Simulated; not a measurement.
**From three elastic constants to directional properties of ScPt**

These are results of DFT PBEsol, scalar-relativistic, plane waves, PAW, not measurements. Cutoff 420 eV, 14×14×14 k-points (Γ-centred), Fermi-Dirac smearing of 0.15 eV. No spin polarisation.

Relaxed structure:
```
CELL_PARAMETERS angstrom
3.26027 0.00000 0.00000
0.00000 3.26027 0.00000
0.00000 0.00000 3.26027
ATOMIC_POSITIONS crystal
Sc 0.50000 0.50000 0.50000
Pt 0.00000 0.00000 0.00000
```

In a metal, frequencies and elastic constants depend on the k mesh and the smearing, soft modes and shear constants most. Spin–orbit coupling is left out, which can shift energies with elements as heavy as these.

With ions relaxed, on the cubic axes: C11 = 193.1, C12 = 129.8, C44 = 58.6 GPa. The density is 11.502 g/cm³.

Question: Is the crystal stable against strain, and how anisotropic is it?

Answer: Born's conditions hold: C11 + 2C12 = 452.7, C11 − C12 = 63.4 and C44 = 58.6 GPa are all positive. B = (C11 + 2C12)/3 = 150.9 GPa. The two shear moduli are C44 and C′ = (C11 − C12)/2 = 31.7 GPa, so Zener's ratio is A = C44/C′ = 1.85: the tetragonal shear C′ is the soft one, as in many fcc and bcc metals and zincblende crystals. The Cauchy pressure C12 − C44 is 71.1 GPa; it would vanish for pair forces between atoms on inversion centres at zero pressure, and a positive value is usual with metallic or many-body binding.

Question: Give the sound speeds along the three symmetry directions.

Answer: The Christoffel equation gives ρv² for each branch:
| direction | branch | ρv² | GPa | v (m/s) |
| --- | --- | --- | --- | --- |
| [100] | L | C11 | 193.1 | 4098 |
| [100] | T (×2) | C44 | 58.6 | 2258 |
| [110] | L | (C11 + C12 + 2C44)/2 | 220.1 | 4374 |
| [110] | T, u ∥ [001] | C44 | 58.6 | 2258 |
| [110] | T, u ∥ [1-10] | (C11 − C12)/2 | 31.7 | 1660 |
| [111] | L | (C11 + 2C12 + 4C44)/3 | 229.1 | 4463 |
| [111] | T (×2) | (C11 − C12 + C44)/3 | 40.7 | 1880 |

Question: How does Young's modulus depend on direction?

Answer: Inverting gives S11 = 11.257, S12 = -4.524, S44 = 17.056 TPa⁻¹. Along a unit vector (l, m, n), 1/E = S11 − 2(S11 − S12 − S44/2)(l²m² + m²n² + n²l²), where the last bracket is 0, 1/4 and 1/3 for [100], [110] and [111]: E = 89, 131 and 156 GPa. With A > 1 the body diagonal is stiffest. For a film on (001), the biaxial modulus is C11 + C12 − 2C12²/C11 = 149 GPa and the normal strain is −2C12/C11 = -1.34 times the in-plane one.

Wall time of the runs: PBEsol phonon run, 15 s on one thread of AMD EPYC 9R45 (Zen 5); PBEsol elastic-constant run (2 atoms), 1.8 min on one thread of Arm Neoverse V1. Launch command: `dft run input.yaml --threads 1 --pin off --max-ram 3072MiB --backend cpu --events-out ev --progress --plain --runs-dir out`. This isn't a like-for-like benchmark. The hosts were shared, and the program was a development build.
